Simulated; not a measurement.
Runs of the program on In2Au. Symmetry: Fm-3m, No. 225, cubic system. Conventional cell: a = 6.502 Å, b = 6.502 Å, c = 6.502 Å, α = 90.00°, β = 90.00°, γ = 90.00°. Au (site symmetry m-3m) has 8 In at 2.82 Å as nearest neighbours. In (site symmetry -43m) has 4 Au at 2.82 Å as nearest neighbours.

| level | gap on the mesh (eV) | pressure (GPa) | relaxed volume (Å³/atom) |
| --- | --- | --- | --- |
| revPBE+D3(BJ) | - | 0.0 | 23.59 |
| BLYP+D3(BJ) | none | 0.0 | 24.50 |
| RPBE+D4 | none | 0.0 | 24.02 |
| BLYP+D4 | - | 0.0 | (a) |
| revPBE+D4 | - | 0.0 | 24.02 |

Alike in all rows: task relaxation of cell and atoms; potentials or basis built-in PAW; no spin polarisation; cell relaxed; k mesh 7 × 7 × 7; cutoff (eV) 420; smearing fermi-dirac 0.05 eV.

Task: Fill in the values left out.

Result: (a) 25.10.

Caveats: the plane-wave basis is chosen anew once the cell has moved, so the energies of steps on either side of that aren't comparable; the PAW data sets come from PBE, with cores solved anew for the run's functional, which leaves a small shift of forces and pressure; pairwise dispersion overbinds metals, which lowers pressure and volume (some runs).

A k mesh can miss the band edges, and the runs leave out spin-orbit coupling on Au, In.

A gap of «none» marks a metal or a gap under the smearing width.

Runs at the PBE level aren't shown here.

Wall times with 3 atoms in the input: revPBE+D3(BJ) cell relaxation, 2.5 s; revPBE+D4 cell relaxation, 3.2 s; RPBE+D4 cell relaxation, 3.6 s; BLYP+D3(BJ) cell relaxation, 3.7 s; BLYP+D4 cell relaxation, 4.1 s. They ran on 2 threads of Intel Xeon Platinum 8488C (Sapphire Rapids). Each time covers all that its run computed. The hosts were shared, and the program was a development build.
